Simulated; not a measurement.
**Structures of KSr3: which is lowest?**

Plane-wave DFT with scalar-relativistic PAW potentials, cutoff 500 eV, Γ-centred meshes chosen by cell and gap, Gaussian smearing with energies taken to zero width. Every cell was relaxed (cell and atoms) in a run of its own, within the symmetry of its start. Functional: r2SCAN.

Relaxed structures (starts from databases or built by putting these elements on another compound's sites):
A. Pm-3n, 8 atoms in the computed cell, a = 7.834 Å; sites (symmetry × multiplicity) K m-3. × 2, Sr -4m.2 × 6; start: built
B. Pm-3m, 4 atoms in the computed cell, a = 6.214 Å; sites (symmetry × multiplicity) K m-3m × 1, Sr 4/mm.m × 3; start: database

**Question.** Rank them by energy. Could pressure change the order?

**Answer.**
```tsv
structure	group	E − E(lowest) (meV/atom)	V (Å³/atom)	gap on mesh (eV)
B	Pm-3m	0.0	59.98	0.00
A	Pm-3n	29.9	60.11	0.00
```

B is lowest, 30 meV/atom under A. The two lowest differ in volume by under 3 %, too little for a first-order estimate of what pressure does to that pair (other pairs aren't weighed here); with rigid cells even 3 % in favour of the higher one would need about 3 GPa. Other structures may lie lower than all of these, and vibrations aren't counted.

Time and hardware: of two timed runs behind this (r2SCAN cell relaxation; inputs of 4 to 8 atoms), the shorter took 93 s of wall time and the longer 2.3 min, on one thread of Arm Neoverse V2 (where recorded). Some hosts were shared with other jobs. The program was a development build.
